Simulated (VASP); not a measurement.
Runs of VASP 6.6.1 on Th. The structure is cubic, space group Im-3m (No. 229). Conventional cell: a = 4.110 Å, b = 4.110 Å, c = 4.110 Å, α = 90.00°, β = 90.00°, γ = 90.00°. Th (site symmetry m-3m) is surrounded by 8 Th at 3.56 Å. This isn't the form of Th at room conditions, which is fcc.

| task | level | spin | gap on the mesh (eV) | pressure (GPa) |
| --- | --- | --- | --- | --- |
| electric field gradients | r2SCAN | off | none | -3.2 |
| single point | PBEsol | off | none | (a) |
| single point | PBE | off | none | -3.1 |
| electric field gradients | PBE | non-collinear, zero start, SOC | - | -3.9 |

Alike in all rows: potentials or basis VASP PAW PBE potentials, release 64 (Th); cell as given; k mesh 11 × 11 × 11; cutoff (eV) 520; smearing fermi-dirac 0.03 eV.

Q: Estimate the missing entries.

A: (a) -5.9.

Caveats: spin-orbit coupling is left out, which moves the levels of the heavy elements (some runs); the PAW data sets were made with another functional, which shifts forces and pressure a little (some runs).

A k mesh can miss the band edges, and rows without SOC leave out spin-orbit coupling on Th.

A gap of «none» marks a metal or a gap under the smearing width.

Run times: 4 timed runs behind this took 20 s to 6.3 min of wall time each, on one MPI rank of Intel Xeon Platinum 8488C (Sapphire Rapids). Among them: PBE single point, 20 s; PBEsol single point, 68 s. Launch command of the longest: `mpirun -np 1 vasp_ncl > vasp.out`. This isn't a like-for-like benchmark. The hosts were shared, so the times are rough.
